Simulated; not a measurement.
# TiSi: how the energy converges with the cutoff

TiSi, Amm2, a = 3.799 Å, b = 3.613 Å, c = 4.279 Å. The structure is a Materials Project entry; whether it is the stable form wasn't checked. The program: PBE, PAW, cutoff varied, Γ-centred 12×16×16 mesh on 2 atoms, Gaussian smearing 0.10 eV; no spin polarisation. Single points at one geometry, the cutoff alone changed; ΔE is the energy at zero smearing over the run at 850 eV (runs within 0.3 meV/atom of it are left out). The runs up to 380 eV lie under the cutoff recommended for these PAW datasets.

| cutoff (eV) | ΔE (meV/atom) |
| --- | --- |
| 150 | 11796.56 |
| 200 | 2821.33 |
| 250 | 509.72 |
| 300 | 71.88 |
| 350 | 6.66 |
| 380 | 1.93 |
| 420 | 1.03 |
| 460 | 0.74 |
| 520 | ? |

Problem. Assume ΔE falls exponentially with the cutoff, fit y = ln ΔE against x, the cutoff in eV, to the other rows, and predict the missing value.

Solution. y = 9.376, 7.945, 6.234, 4.275, 1.896, 0.658, 0.030, -0.301. Means x = 313.8, y = 3.7641; Σ(Δx)² = 82388, ΣΔxΔy = -2824; the slope is their ratio. y = 14.52 − 0.03427 x, a factor of ten per 67 eV. At 520 eV this gives ΔE = 0.04 meV/atom. The run gave 0.40, a ratio of 0.10. Between neighbouring rows the decay runs from a factor of ten per 48 eV to one per 279 eV, so one exponential is only a rough guide.

Time and hardware: 12 of the runs behind this (PBE single point; inputs of 2 atoms) took 9.4 to 43 s of wall time each (median 18 s), on one thread of Intel Xeon Platinum 8259CL (Skylake/Cascade Lake). Launch command: `dft run input.yaml --threads 1 --pin off --max-ram 2560MiB --backend cpu --events-out ev --progress --plain --runs-dir out`. The hosts were shared with other jobs. The program was a development build.
